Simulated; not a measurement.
**LiMgN: reading a single point**

```yaml
crystal:
  lattice:
    - [7.10603, 0.00000, 0.00000]
    - [0.00000, 3.48116, 0.00000]
    - [0.00000, 0.00000, 4.97741]
  atoms:
    - { symbol: Mg, position: [0.14420, 0.25000, 0.02030] }
    - { symbol: Mg, position: [0.35580, 0.75000, 0.52030] }
    - { symbol: Mg, position: [0.64420, 0.25000, 0.47970] }
    - { symbol: Mg, position: [0.85580, 0.75000, 0.97970] }
    - { symbol: Li, position: [0.09480, 0.25000, 0.52810] }
    - { symbol: Li, position: [0.40520, 0.75000, 0.02810] }
    - { symbol: Li, position: [0.59480, 0.25000, 0.97190] }
    - { symbol: Li, position: [0.90520, 0.75000, 0.47190] }
    - { symbol: N, position: [0.37920, 0.25000, 0.26900] }
    - { symbol: N, position: [0.12080, 0.75000, 0.76900] }
    - { symbol: N, position: [0.87920, 0.25000, 0.23100] }
    - { symbol: N, position: [0.62080, 0.75000, 0.73100] }
```

Level: PBE, no spin polarisation; 420 eV; 4×7×5 Γ-centred mesh; fermi-dirac occupations (width 0.1 eV); the program, fixed geometry.

**Formation energy.** -0.63 eV an atom against the elements' usual phases (free molecules for gases, crystals otherwise, with no correction for O₂ or N₂), so it is bound against them; other compounds may still compete. Relaxing would lower it.
**Electronic structure.** The gap is 2.40 eV, direct at the points sampled.
**Forces.** The largest is on N9 (and as large on other atoms): 0.10 eV/Å, components (0.09, 0.00, -0.03). It makes 126° with the line to a nearest neighbour, Mg1 at 2.08 Å.
**Stress.** The pressure is 3.2 GPa (compression positive), so with the atoms held at these fractions the cell would first expand.
**Contacts.** Mg–N at 2.08 Å: least valence density 0.33 e/Å³ and ELF 0.10 there, a closed-shell (ionic or weak) contact. Li–N at 2.12 Å: least valence density 0.18 e/Å³ and ELF 0.05 there, a closed-shell (ionic or weak) contact. Li–Li at 2.22 Å: least valence density 0.08 e/Å³ and ELF 0.05 there, a closed-shell (ionic or weak) contact. These are pseudo-fields; inside the PAW spheres they differ from the all-electron ones.

Origin: a database entry at a rescaled volume.

Timing: the run behind this (12 atoms in its input) needed 87 s on one thread (processor not recorded). The program was a development build.
